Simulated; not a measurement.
## Choice of functional: NbRh

```
CELL_PARAMETERS angstrom
2.84200 0.00000 0.00000
0.00000 2.84200 0.00000
0.00000 0.00000 3.80900
ATOMIC_POSITIONS crystal
Nb 0.00000 0.00000 0.00000
Rh 0.50000 0.50000 0.50000
```

Atom numbers follow the list: Nb1, Rh2.

The cell comes from COD entry 2310202, which wasn't checked; take it as a given geometry.

One fixed cell is solved with several functionals by full-potential LAPW, scalar-relativistically. A positive pressure means that the functional wants a larger cell.

The runs use a Γ-centred 14×14×11 k mesh, Fermi–Dirac smearing of 0.05 eV, basis error target 1 meV/atom, no spin polarisation.

(1) One of the runs gave P (GPa) = -0.69, lowest level at Γ above −25 eV, from the valence-band top or, without a gap, the Fermi level (eV) = -7.13. Which setting was it?
A. r²SCAN
B. PBEsol
C. LDA
D. PBE

## Answers

(1) B. The full set:
```csv
setting,P (GPa),"lowest level at Γ above −25 eV, from the valence-band top or, without a gap, the Fermi level (eV)"
PBE,7.60,-7.08
LDA,-5.64,-7.12
PBEsol,-0.69,-7.13
r²SCAN,4.06,-7.44
```

Cost: 4 timed runs behind this (inputs of 2 atoms) needed 78 to 87 s of wall time each, on one thread of Arm Neoverse V1. Launch command: `dft run input.yaml --threads 1 --pin off --max-ram 2048MiB --backend cpu --events-out ev --progress --plain --runs-dir out`. The hosts were shared with other jobs. The program was a development build.
